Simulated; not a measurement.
Crystal: TaCuN2.

```
Ta Cu N
1.0
     1.56800    0.90529    5.81267
    -1.56800    0.90529    5.81267
     0.00000   -1.81057    5.81267
Ta Cu N
1 1 2
Direct
  0.50000 0.50000 0.50000
  0.00000 0.00000 0.00000
  0.88100 0.88100 0.88100
  0.11900 0.11900 0.11900
```

Program: an electronic-structure code. Alike in all runs: potentials or basis all-electron LAPW, scalar-relativistic; no spin polarisation; cell as given; k mesh 10 × 10 × 10; smearing fermi-dirac 0.05 eV.

Q: Order these runs on this cell by their pressure, lowest first.
A. level r2SCAN; cutoff (eV) 415; basis error allowed 0.002 eV/atom
B. level LDA; cutoff (eV) 415; basis error allowed 0.002 eV/atom
C. level PBEsol; cutoff (eV) 449; basis error allowed 0.001 eV/atom

A: B (12.3 GPa), C (17.3 GPa), A (20.7 GPa).

Caveats: so large a pressure means that the cell lies far from this level's equilibrium, or that cutoff or potentials fall short (some runs).

Not every run made on this cell is shown here.

Time and hardware: 3 timed runs behind this (inputs of 4 atoms) took 70 to 81 s of wall time each, on 2 threads of Arm Neoverse V2 or Intel Xeon Platinum 8375C (Ice Lake). The hosts were shared, so the times are rough. The program was a development build.
